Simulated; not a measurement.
## Formation energy of LaRhSi₃

Method: PBE, scalar-relativistic; no spin polarisation; PAW, 420 eV, Γ-centred 10×10×10 mesh, 0.05 eV Gaussian smearing; PAW files: the program's generated set soft_2.

The chain of runs began from a structure of the Materials Project database, expanded in volume; all values here are this work's own. Such entries can be computed or ordered models and not known phases.

Symmetry: I4mm, No. 107, tetragonal system. Conventional cell: a = 4.286 Å, b = 4.286 Å, c = 9.876 Å, α = 90.00°, β = 90.00°, γ = 90.00°. La (site symmetry 4mm) has 12 Si at 3.15 to 3.36 Å and 5 Rh at 3.39 to 3.41 Å as nearest neighbours. Rh (site symmetry 4mm) is surrounded by 5 Si at 2.39 to 2.40 Å. Si (site symmetry 4mm) is surrounded by 1 Rh at 2.40 Å and 4 Si at 2.60 Å. Si (site symmetry 2mm) has 2 Rh at 2.39 Å and 2 Si at 2.60 Å as nearest neighbours. (Shells end 15 % past the nearest neighbour.)

The elements were computed in their standard states with the same datasets, cutoff and functional. Absolute energies hang on the potentials; compare differences alone.

Energy of the relaxed cell (5 atoms, smearing extrapolated to zero): -14564.613 eV. Elements, in eV/atom: La -6250.096, Rh -6402.889, Si -635.810.

Q: What is the formation energy?

A: [-14564.613 − (1 × -6250.096 + 1 × -6402.889 + 3 × -635.810)] / 5 = -0.84 eV/atom, or -81 kJ per mole of atoms.

The value is for 0 K, without zero-point energy. A negative value shows stability against the elements alone, not against other compounds or structures.

For elements this heavy, spin–orbit coupling would shift levels and gaps; it isn't included here.

The PBE single point behind this (5 atoms in its input) needed 50 s on 4 threads of Arm Neoverse V2, with a peak memory of 0.87 GiB. Command: `dft run input.yaml --threads 4 --pin off --max-ram 7168MiB --backend cpu --events-out ev --progress --plain --runs-dir out`. The host was shared, so the time is rough. The program was a development build.
